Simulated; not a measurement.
Runs of the program on GaAs. Symmetry: F-43m, No. 216, cubic system. Conventional cell: a = 5.654 Å, b = 5.654 Å, c = 5.654 Å, α = 90.00°, β = 90.00°, γ = 90.00°. As (site symmetry -43m) has 4 Ga at 2.45 Å as nearest neighbours. Ga (site symmetry -43m) is surrounded by 4 As at 2.45 Å.

```tsv
task	level	potentials or basis	spin	cell	k mesh	cutoff (eV)	smearing	driver	points for each segment of the path	md	temperature	timestep	mesh quality	gap on the mesh (eV)	pressure (GPa)
relaxation of cell and atoms	LDA	built-in PAW	SOC, no magnetisation	relaxed	8 × 8 × 8	420	fixed	chain	-	-	-	-	not flagged	(a)	0.0
electrostatic potential	r2SCAN+rVV10	built-in PAW	off	volume scaled by 1.04	8 × 8 × 8	500	fixed	-	-	-	-	-	not flagged	0.69	-2.9
topological invariants	r2SCAN+D4	built-in PAW	SOC, no magnetisation	as given	8 × 8 × 8	500	fixed	chain	14	-	-	-	not flagged	0.91	(b)
atomic charges	revPBE+D3(BJ)	built-in PAW earlier set	collinear, ferromagnetic start	cell strained at random at fixed volume	7 × 6 × 6	1020	fermi-dirac 0.05 eV	chain	-	-	-	-	not flagged	0.46	0.2
```

Q: Estimate the missing entries.

A: (a) 0.38; (b) -0.4.

Caveats: the PAW data sets come from PBE, with cores solved anew for the run's functional, which leaves a small shift of forces and pressure (some runs); the PAW data sets were made with another functional, which shifts forces and pressure a little (some runs); the potentials were made for another functional, which shifts forces and pressure (some runs); odd divisions of the mesh miss points on the zone boundary, where band edges often lie, so the gap on the mesh can be too wide (some runs); the starting moments weren't kept (some runs).

A k mesh can miss the band edges, and rows without SOC leave out spin-orbit coupling on As, Ga.

The runs don't all hold the same shells in valence.

Run times: 4 timed runs behind this (inputs of 2 atoms) took 4.9 to 76 s of wall time each, on 2 threads of Arm Neoverse V2. Among them: LDA cell relaxation with spin-orbit coupling, 14 s. The hosts were shared, so the times are rough. The program was a development build.
